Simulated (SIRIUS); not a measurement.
GaGeTe:

```
Te Ge Ga
1.0
     2.03608    1.17553   12.00491
    -2.03608    1.17553   12.00491
     0.00000   -2.35107   12.00491
Te Ge Ga
2 2 2
Cartesian
  0.0000 0.0000 31.9222
  0.0000 0.0000 4.0925
  0.0000 0.0000 24.4095
  0.0000 0.0000 11.6053
  0.0000 0.0000 26.8456
  0.0000 0.0000 9.1691
```

The cell is a database's computed one.

Base run:

| Property | Result |
| --- | --- |
| Program | SIRIUS 7.12.0 |
| Functional | PBEsol |
| Potentials or basis | all-electron FP-LAPW |
| Cutoff | 188 eV |
| Basis | apw+lo standard |
| k mesh | 8 × 8 × 8 |
| Occupations | fermi-dirac, width 0.05 eV |
| Spin | no spin polarisation |

Its results: band gap on the k mesh 0.22 eV, direct; largest force 0.027 eV/Å.

Task: The run is repeated on the same cell with these changes: functional from PBEsol to LDA. What comes out?

Result: Band gap on the k mesh 0.11 eV, direct; largest force 0.131 eV/Å.

Caveats: spin-orbit coupling is left out, which moves the levels of the heavy elements.

A k mesh can miss the band edges.

Wall-clock times with 6 atoms in the input: LDA band structure, 31 min; PBEsol band structure, 32 min. They ran on 2 threads of Arm Neoverse V1. Each time covers all that its run computed. The hosts were shared with other jobs.
